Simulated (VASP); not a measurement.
The system is LiAg.

```
CELL_PARAMETERS angstrom
3.17937 0.00000 0.00000
0.00000 3.17937 0.00000
0.00000 0.00000 3.17937
ATOMIC_POSITIONS crystal
Li 0.00000 0.00000 0.00000
Ag 0.50000 0.50000 0.50000
```

| Quantity | Value |
| --- | --- |
| Program | VASP 6.6.1 |
| Task | relaxation of cell and atoms |
| Functional | LDA |
| Potentials or basis | VASP PAW LDA potentials, release 64 (Li_sv, Ag) |
| Cutoff | 600 eV |
| k mesh | 14 × 14 × 14 |
| Occupations | gaussian, width 0.1 eV |
| Spin | no spin polarisation |

At the start: pressure -5.5 GPa; volume 16.07 Å³/atom.

Problem. Where does the relaxation end?

Solution. Over 4 steps the energy falls by 37.3 meV/atom and the volume is 14.13 Å³/atom (-12.1 %); space group Pm-3m (No. 221, to 0.05 Å).

The path:
```
step  energy change (eV)  largest force (eV/Å)  pressure (GPa)  volume (Å³)
   1              0.0000                0.0000           -5.47        32.14
   2             -0.0635                0.0000           -2.47        29.65
   3             -0.0745                0.0000           -0.20        28.37
   4             -0.0746                0.0000            0.01        28.26
```

Final structure:
```
Li Ag
1.0
     3.04593    0.00000    0.00000
     0.00000    3.04593    0.00000
     0.00000    0.00000    3.04593
Li Ag
1 1
Direct
  0.00000 0.00000 0.00000
  0.50000 0.50000 0.50000
```

Caveat: the cutoff is under 1.25 times the usual one of these potentials, so pressure, stress and relaxed cells hold a basis-set (Pulay) error.

The LDA cell relaxation behind this (2 atoms in its input) took 65 s of wall time on one MPI rank of Intel Xeon Platinum 8488C (Sapphire Rapids). Command: `mpirun -np 1 vasp_std > vasp.out`. The host was shared with other jobs, which can slow a run.
